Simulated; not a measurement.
# TlBiTe2 (R-3m): reference runs

Aim: a first look at TlBiTe2 with PBE, on the cell as given and on a disturbed one.

All numbers are computed with an electronic-structure code; they aren't measurements. Logs are shortened: lines on timing, memory, paths and dates and some standing lists are left out, and cuts for length are marked.

### 1 Starting point

Symmetry: R-3m, No. 166, trigonal system. The conventional cell has a = 4.527 Å, b = 4.527 Å, c = 23.118 Å, α = 90.00°, β = 90.00°, γ = 120.00°. Around Bi (site symmetry -3m) lie 6 Te at 3.25 Å. Tl (site symmetry -3m) has 6 Te at 3.25 Å as nearest neighbours. Around Te (site symmetry 3m) lie 3 Bi at 3.25 Å and 3 Tl at 3.25 Å.

### 2 Single point, PBE

File input.yaml:

```yaml
crystal:
  lattice:
    - [2.2633308437, 1.3067346719, 7.7058774315]
    - [-2.2633308437, 1.3067346719, 7.7058774315]
    - [0.0, -2.6134693437, 7.7058774315]
  atoms:
    - { symbol: Bi, position: [0.5, 0.5, 0.5] }
    - { symbol: Tl, position: [0.0, 0.0, 0.0] }
    - { symbol: Te, position: [0.25, 0.25, 0.25] }
    - { symbol: Te, position: [0.75, 0.75, 0.75] }
kpoints:
  mp_grid: { grid: [7, 7, 7] }
scf:
  occupations: { method: fermi_dirac, width: 0.05 }
hamiltonian:
  xc: pbe
  pseudopotentials: { kind: all_electron, lapw: { basis_error: 0.001 } }
output:
  forces: true
  stress: true
  eigenvalues: true
  populations: true
```

Potentials or basis: all-electron LAPW, scalar-relativistic.

On the command line:

```sh
$ dft run input.yaml --threads 2 --pin off --max-ram 6144MiB --backend cpu --events-out ev --progress --plain --runs-dir out
```

What it wrote:

```text
Warning: RAYON_NUM_THREADS=2 ignored (pool sized by the plan → 2); use --threads N
Bi: projections on atomic orbitals take those of the free atom 1s2 2s2 2p6 3s2 3p6 3d10 4s2 4p6 4d10 4f14 5s2 5p6 5d10 6s2 6p3, of charge +0.00 (hamiltonian.pseudopotentials.projection_atoms)
Tl: projections on atomic orbitals take those of the free atom 1s2 2s2 2p6 3s2 3p6 3d10 4s2 4p6 4d10 4f14 5s2 5p6 5d10 6s2 6p1, of charge +0.00 (hamiltonian.pseudopotentials.projection_atoms)
Te: projections on atomic orbitals take those of the free atom 1s2 2s2 2p6 3s2 3p6 3d10 4s2 4p6 4d10 5s2 5p4, of charge +0.00 (hamiltonian.pseudopotentials.projection_atoms)
LAPW: plane waves up to 6.820 Å⁻¹, error target 1.0e-3 eV per atom; small_component_spin mean_spin; Te in spheres of 1.583 Å, 24 of its electrons in bands, Dirac shells []; Tl in spheres of 1.664 Å, 35 of its electrons in bands, Dirac shells []; Bi in spheres of 1.664 Å, 37 of its electrons in bands, Dirac shells [] (how accurate: hamiltonian.pseudopotentials.lapw.basis_error, Limitations)
Engine: dft, x86_64-unknown-linux-gnu
Pseudopotentials: kind: all_electron
Pseudopotential: Bi, LAPW, valence charge 37, lapw/all_electron/scalar/gaussian/Bi, Koelling and Harmon's equation, gaussian nucleus
Pseudopotential: Tl, LAPW, valence charge 35, lapw/all_electron/scalar/gaussian/Tl, Koelling and Harmon's equation, gaussian nucleus
Pseudopotential: Te, LAPW, valence charge 24, lapw/all_electron/scalar/gaussian/Te, Koelling and Harmon's equation, gaussian nucleus
Functional definition: PBE
  parameter kappa = 0.804
  parameter beta = 0.06672455060314922
  exchange = pbe_x(kappa = kappa, mu = beta*pi^2/3)
  correlation = pbe_c(beta = beta)
Crystal: 4 atoms, lattice volume = 136.744 Å³
Basis set: ecut = 177.21069401530266 eV, 713 PW (Γ), FFT grids on a1−a3, a2−a3, a3, exchange–correlation at level 2
Bands: 72, of which v1, the nominal top of the filled ones, is band 60 counted from 1 (59 counted from 0)
[... 34 lines left out ...]
  E_electrostatic = -3176599.198621  (all electrons and nuclei)
  E_smearing   = -0.000386  (= −TS)
  E_closure    = 0.000000  (closes the sum)
  E_atoms      = -1506238.580336  (free atoms, spherical and without spin; not in F)
  Σ components = -1506251.998052   (vs F -1506251.998052, Δ=0.00e0)
  Basis errors (estimates in eV, not in F): energy 3.4e-4 per atom: plane waves 3.2e-4 (1.7e-4 summed), levels above the bands 9.1e-68, relativity 3.1e-8, radial functions 1.9e-5, core shells 1.5e-8; eigenvalues (radial functions only) 2.6e-6; not estimated: angular momenta, meshes, grids; target (lapw.basis_error) 1.0e-3; muffin-tin radii Te 1.583 Å, Tl 1.664 Å, Bi 1.664 Å
--- Forces (eV/Å), atoms counted from 1 ---
  atom   1  Bi     0.00000000     0.00000000     0.00000000
  atom   2  Tl    -0.00000000     0.00000000    -0.00000000
  atom   3  Te    -0.00000000    -0.00000000    -0.82414416
  atom   4  Te     0.00000000     0.00000000     0.82414416
  max |Σ_I F_I| component: 7.13e-31 eV/Å
--- Stress (GPa, compression-positive) ---
        1.038933       0.000000       0.000000
        0.000000       1.038933      -0.000000
        0.000000      -0.000000       0.114040
  P = ⅓ Tr σ = 0.7306 GPa (7.306 kbar)
--- Band table (eV; the first three rows and the last of 44) ---
  k-point 0: bands = ["-147.4270", "-147.4270", "-141.9216", "-137.0578", "-137.0559", "-137.0559", "-137.0558", "-137.0544", "-137.0543", "-137.0543", "-114.4582", "-97.7625", "-97.7615", "-97.7601", "-97.7601", "-97.7592", "-97.7591", "-97.7591", "-97.4690", "-97.4690", "-97.4623", "-97.4623", "-97.4623", "-97.4623", "-80.1786", "-80.1786", "-80.1745", "-59.6991", "-59.6991", "-59.6945", "-24.7947", "-24.7947", "-24.7945", "-24.7944", "-24.7944", "-24.7943", "-24.7873", "-24.7873", "-24.7871", "-24.7871", "-11.5341", "-11.5341", "-11.5280", "-11.5241", "-11.5241", "-0.9550", "0.6973", "0.6973", "0.7463", "0.7697", "0.7697", "0.8367", "2.1662", "6.6799", "9.7714", "10.0626", "10.0626", "10.7440", "10.7440", "11.8934", "12.2086", "12.5264", "12.5264", "15.8628", "16.1785", "16.1785", "17.0512", "17.4870", "17.4870", "18.9758", "19.1719", "19.5585"]
  k-point 1: bands = ["-147.4270", "-147.4270", "-141.9216", "-137.0578", "-137.0559", "-137.0559", "-137.0558", "-137.0544", "-137.0543", "-137.0543", "-114.4582", "-97.7625", "-97.7615", "-97.7601", "-97.7601", "-97.7592", "-97.7591", "-97.7591", "-97.4690", "-97.4690", "-97.4623", "-97.4623", "-97.4623", "-97.4623", "-80.1786", "-80.1786", "-80.1745", "-59.6991", "-59.6991", "-59.6945", "-24.7947", "-24.7947", "-24.7945", "-24.7944", "-24.7944", "-24.7942", "-24.7872", "-24.7871", "-24.7871", "-24.7870", "-11.5345", "-11.5324", "-11.5270", "-11.5253", "-11.5244", "-0.8014", "0.5200", "0.7035", "0.7518", "0.7608", "0.7724", "1.0899", "2.1693", "6.3627", "9.2460", "9.7462", "9.8169", "10.4784", "10.6609", "10.9498", "12.9715", "13.0189", "13.5568", "15.4383", "15.7278", "16.0029", "16.7989", "17.6472", "18.1184", "18.9531", "19.6835", "19.9099"]
  k-point 2: bands = ["-147.4270", "-147.4270", "-141.9216", "-137.0578", "-137.0559", "-137.0559", "-137.0558", "-137.0544", "-137.0543", "-137.0543", "-114.4582", "-97.7625", "-97.7615", "-97.7601", "-97.7601", "-97.7592", "-97.7591", "-97.7591", "-97.4690", "-97.4690", "-97.4623", "-97.4623", "-97.4623", "-97.4623", "-80.1786", "-80.1786", "-80.1745", "-59.6991", "-59.6991", "-59.6945", "-24.7948", "-24.7947", "-24.7946", "-24.7944", "-24.7942", "-24.7941", "-24.7872", "-24.7871", "-24.7868", "-24.7867", "-11.5357", "-11.5286", "-11.5278", "-11.5249", "-11.5247", "-0.3790", "0.3999", "0.7117", "0.7456", "0.7768", "0.7847", "1.3527", "2.0624", "5.9720", "7.8250", "9.3677", "9.5200", "10.0865", "10.1052", "10.9448", "12.9240", "13.5880", "13.9203", "15.4064", "15.9190", "16.4086", "16.9238", "17.8780", "18.8319", "19.3707", "19.7946", "20.1261"]
  k-point 43: bands = ["-147.4270", "-147.4270", "-141.9216", "-137.0578", "-137.0559", "-137.0559", "-137.0558", "-137.0544", "-137.0543", "-137.0543", "-114.4582", "-97.7625", "-97.7615", "-97.7601", "-97.7601", "-97.7592", "-97.7591", "-97.7591", "-97.4690", "-97.4690", "-97.4623", "-97.4623", "-97.4623", "-97.4623", "-80.1786", "-80.1786", "-80.1745", "-59.6991", "-59.6991", "-59.6945", "-24.7947", "-24.7946", "-24.7946", "-24.7945", "-24.7943", "-24.7943", "-24.7872", "-24.7872", "-24.7871", "-24.7871", "-11.5345", "-11.5324", "-11.5270", "-11.5253", "-11.5244", "-0.6945", "0.4688", "0.6820", "0.7036", "0.7544", "0.7674", "0.7724", "2.6961", "6.1281", "9.0785", "9.5999", "9.6419", "10.7955", "10.8034", "11.6690", "12.7583", "12.7994", "12.9853", "15.3939", "15.8652", "15.9721", "16.5982", "17.7090", "18.1619", "19.1317", "19.6713", "19.8910"]
--- Löwdin populations: 4 sites ---
  site symbol       q [e]
     0     Bi     82.6080
     1     Tl     81.1767
     2     Te     52.0604
     3     Te     52.0604
  spilling = 0.000352 (of n_electrons = 268.000000)
```

Wall time 19 s (2 threads of Intel Xeon 6975P-C (Granite Rapids), shared host); peak memory 0.73 GiB.

What came out:

* Free energy: -1506251.9981 eV
* Pressure: 0.7 GPa
* Largest force: 0.824 eV/Å
* Band gap on the k mesh: 0.32 eV, direct
* Loewdin charges: Bi +0.39; Tl -0.18; Te -0.06 e

Forces in eV/Å, atoms in the order of the input:
```
Bi   0.000  0.000  0.000
Tl   0.000  0.000  0.000
Te   0.000  0.000 -0.824
Te   0.000  0.000  0.824
```

Levels at points of the mesh, in eV from the valence-band top:
```
           k point  band 57  band 58  band 59  band 60  band 61  band 62  band 63  band 64
(0.00, 0.00, 0.00)    -1.83    -1.15    -1.15     0.00     0.32     0.63     0.63     3.97
```

Caveat: spin-orbit coupling is left out, which as a rule narrows the gap of such compounds by several tenths of an eV; an odd mesh through Γ misses points on the zone boundary, where band edges often lie; the cell's inner coordinates are idealised or old, which leaves forces on the atoms. PBE gaps usually lie below the measured ones, often by a third to a half.

### 3 Equation of state, PBE

Potentials or basis: all-electron LAPW, scalar-relativistic.

This step only gathers the single runs of the series.

Results:

```
Equilibrium volume                        : 34.82 Å³/atom
Bulk modulus at fixed shape and positions : 38 GPa
Pressure derivative of the bulk modulus   : 4.6
```

Energy against volume, from the lowest point:
| volume (Å³/atom) | energy (meV/atom) |
| --- | --- |
| 32.135 | 28.70 |
| 32.819 | 15.31 |
| 33.502 | 6.35 |
| 34.186 | 1.39 |
| 34.870 | 0.00 |
| 35.553 | 1.79 |
| 36.237 | 6.43 |

Caveat: the cell was scaled at fixed shape and fractional positions, which overstates the stiffness of a crystal with free parameters, most of all of layers and chains; spin-orbit coupling is left out, which moves the levels of the heavy elements; the cell's inner coordinates are idealised or old, which leaves forces on the atoms.

### 4 Single point, PBE (atoms moved at random, drawn with an rms of 0.05 Å)

input.yaml: that of step 2 with these lines changed.

```diff
@@ -6,6 +6,6 @@
   atoms:
-    - { symbol: Bi, position: [0.5, 0.5, 0.5] }
-    - { symbol: Tl, position: [0.0, 0.0, 0.0] }
-    - { symbol: Te, position: [0.25, 0.25, 0.25] }
-    - { symbol: Te, position: [0.75, 0.75, 0.75] }
+    - { symbol: Bi, position: [0.50818, 0.501782, 0.49695] }
+    - { symbol: Tl, position: [0.007689, -0.007815, -0.004833] }
+    - { symbol: Te, position: [0.251459, 0.25236, 0.246393] }
+    - { symbol: Te, position: [0.751093, 0.747573, 0.750159] }
 kpoints:
```

Potentials or basis: all-electron LAPW, scalar-relativistic.

On the command line:

```sh
$ dft run input.yaml --threads 2 --pin off --max-ram 6144MiB --backend cpu --events-out ev --progress --plain --runs-dir out
```

What it wrote:

```text
Warning: RAYON_NUM_THREADS=2 ignored (pool sized by the plan → 2); use --threads N
Bi: projections on atomic orbitals take those of the free atom 1s2 2s2 2p6 3s2 3p6 3d10 4s2 4p6 4d10 4f14 5s2 5p6 5d10 6s2 6p3, of charge +0.00 (hamiltonian.pseudopotentials.projection_atoms)
Tl: projections on atomic orbitals take those of the free atom 1s2 2s2 2p6 3s2 3p6 3d10 4s2 4p6 4d10 4f14 5s2 5p6 5d10 6s2 6p1, of charge +0.00 (hamiltonian.pseudopotentials.projection_atoms)
Te: projections on atomic orbitals take those of the free atom 1s2 2s2 2p6 3s2 3p6 3d10 4s2 4p6 4d10 5s2 5p4, of charge +0.00 (hamiltonian.pseudopotentials.projection_atoms)
LAPW: plane waves up to 6.961 Å⁻¹, error target 1.0e-3 eV per atom; small_component_spin mean_spin; Te in spheres of 1.560 Å, 24 of its electrons in bands, Dirac shells []; Tl in spheres of 1.636 Å, 35 of its electrons in bands, Dirac shells []; Bi in spheres of 1.636 Å, 37 of its electrons in bands, Dirac shells [] (how accurate: hamiltonian.pseudopotentials.lapw.basis_error, Limitations)
Engine: dft, x86_64-unknown-linux-gnu
Pseudopotentials: kind: all_electron
[... 67 lines left out ...]
  k-point 171: bands = ["-147.5197", "-147.3423", "-141.9248", "-137.0611", "-137.0592", "-137.0592", "-137.0591", "-137.0577", "-137.0577", "-137.0576", "-114.4609", "-97.7650", "-97.7641", "-97.7627", "-97.7627", "-97.7619", "-97.7616", "-97.7614", "-97.5592", "-97.5584", "-97.5553", "-97.3891", "-97.3759", "-97.3733", "-80.1820", "-80.1818", "-80.1775", "-59.7021", "-59.7016", "-59.6972", "-24.8906", "-24.8866", "-24.8864", "-24.8841", "-24.8836", "-24.7121", "-24.7110", "-24.7087", "-24.6961", "-24.6953", "-11.5404", "-11.5326", "-11.5287", "-11.5281", "-11.5256", "0.0319", "0.5429", "0.7083", "0.7369", "0.7828", "0.7968", "1.2724", "1.8570", "5.7176", "8.0350", "8.7095", "8.9691", "9.0909", "10.0222", "10.2592", "13.5521", "13.6432", "14.9589", "15.2943", "16.0422", "16.2783", "16.6990", "17.8942", "19.7651", "20.4238", "21.1713", "21.7112"]
--- Löwdin populations: 4 sites ---
  site symbol       q [e]
     0     Bi     82.6095
     1     Tl     81.1790
     2     Te     52.0369
     3     Te     52.0798
  spilling = 0.000353 (of n_electrons = 268.000000)
```

populations.tsv:

```text
# site	symbol	l	j	q
# orbitals = lowdin
# n_electrons = 268.000000
# spilling = 0.000353
# projection_atom_Bi: 1s2 2s2 2p6 3s2 3p6 3d10 4s2 4p6 4d10 4f14 5s2 5p6 5d10 6s2 6p3
# projection_atom_Tl: 1s2 2s2 2p6 3s2 3p6 3d10 4s2 4p6 4d10 4f14 5s2 5p6 5d10 6s2 6p1
# projection_atom_Te: 1s2 2s2 2p6 3s2 3p6 3d10 4s2 4p6 4d10 5s2 5p4
0	Bi	0_1S	-	2.000000
0	Bi	0_2S	-	1.999999
0	Bi	0_3S	-	1.999991
0	Bi	0_4S	-	1.999914
0	Bi	0_5S	-	1.999034
0	Bi	0_6S	-	1.968040
0	Bi	1_2P	-	6.000000
0	Bi	1_3P	-	6.000000
0	Bi	1_4P	-	5.999983
0	Bi	1_5P	-	5.998550
0	Bi	1_6P	-	2.645088
0	Bi	2_3D	-	10.000000
0	Bi	2_4D	-	10.000000
0	Bi	2_5D	-	9.998916
0	Bi	3_4F	-	14.000000
1	Tl	0_1S	-	2.000000
1	Tl	0_2S	-	1.999999
1	Tl	0_3S	-	1.999983
1	Tl	0_4S	-	1.999839
1	Tl	0_5S	-	1.998004
1	Tl	0_6S	-	1.823795
1	Tl	1_2P	-	6.000000
1	Tl	1_3P	-	6.000000
1	Tl	1_4P	-	5.999980
1	Tl	1_5P	-	5.998045
1	Tl	1_6P	-	1.369902
1	Tl	2_3D	-	10.000000
1	Tl	2_4D	-	9.999999
1	Tl	2_5D	-	9.989499
1	Tl	3_4F	-	14.000000
2	Te	0_1S	-	1.999999
2	Te	0_2S	-	1.999963
2	Te	0_3S	-	1.999455
2	Te	0_4S	-	1.993211
2	Te	0_5S	-	1.796908
2	Te	1_2P	-	6.000000
2	Te	1_3P	-	5.999979
2	Te	1_4P	-	5.997968
2	Te	1_5P	-	4.250818
2	Te	2_3D	-	10.000000
2	Te	2_4D	-	9.998578
3	Te	0_1S	-	1.999999
3	Te	0_2S	-	1.999966
3	Te	0_3S	-	1.999499
3	Te	0_4S	-	1.993745
3	Te	0_5S	-	1.809311
3	Te	1_2P	-	6.000000
3	Te	1_3P	-	5.999981
3	Te	1_4P	-	5.998194
3	Te	1_5P	-	4.280414
3	Te	2_3D	-	10.000000
3	Te	2_4D	-	9.998739
```

Wall time 2.7 min (2 threads of Intel Xeon 6975P-C (Granite Rapids), shared host); peak memory 1.6 GiB.

What came out:

| Property | Result |
| --- | --- |
| Free energy | -1506251.9747 eV |
| Pressure | 0.7 GPa |
| Largest force | 0.896 eV/Å |
| Band gap on the k mesh | 0.32 eV, direct |
| Loewdin charges | Bi +0.39; Tl -0.18; Te -0.04, -0.08 e |

Forces in eV/Å, atoms in the order of the input:
```
Bi   0.008 -0.003 -0.325
Tl  -0.060 -0.002  0.217
Te   0.050 -0.025 -0.787
Te   0.002  0.030  0.895
```

Levels at points of the mesh, in eV from the valence-band top:
```tsv
k point	band 56	band 57	band 58	band 59	band 60	band 61	band 62	band 63	band 64	band 65
(0.00, 0.00, 0.00)	-1.87	-1.85	-1.12	-1.10	0.00	0.32	0.61	0.65	3.97	4.27
```

Caveat: spin-orbit coupling is left out, which as a rule narrows the gap of such compounds by several tenths of an eV; an odd mesh through Γ misses points on the zone boundary, where band edges often lie; the cell's inner coordinates are idealised or old, which leaves forces on the atoms.

### 5 Overview

```csv
task,cell,cutoff (eV),gap on the mesh (eV),pressure (GPa),largest force (eV/Å)
single point,as given,177,0.32,0.7,0.82
equation of state,as given,-,-,-,-
single point,"atoms moved at random, drawn with an rms of 0.05 Å",185,0.32,0.7,0.90
```

Alike in all rows: level PBE; potentials or basis all-electron LAPW, scalar-relativistic; no spin polarisation; k mesh 7 × 7 × 7; smearing fermi-dirac 0.05 eV; basis error allowed 0.001 eV/atom.

Caveats: the cell's inner coordinates are idealised or old, which leaves forces on the atoms; spin-orbit coupling is left out, which as a rule narrows the gap of such compounds by several tenths of an eV (some runs); an odd mesh through Γ misses points on the zone boundary, where band edges often lie (some runs); the cell was scaled at fixed shape and fractional positions, which overstates the stiffness of a crystal with free parameters, most of all of layers and chains (some runs); spin-orbit coupling is left out, which moves the levels of the heavy elements (some runs).

Compare energies only between runs with the same functional and basis.
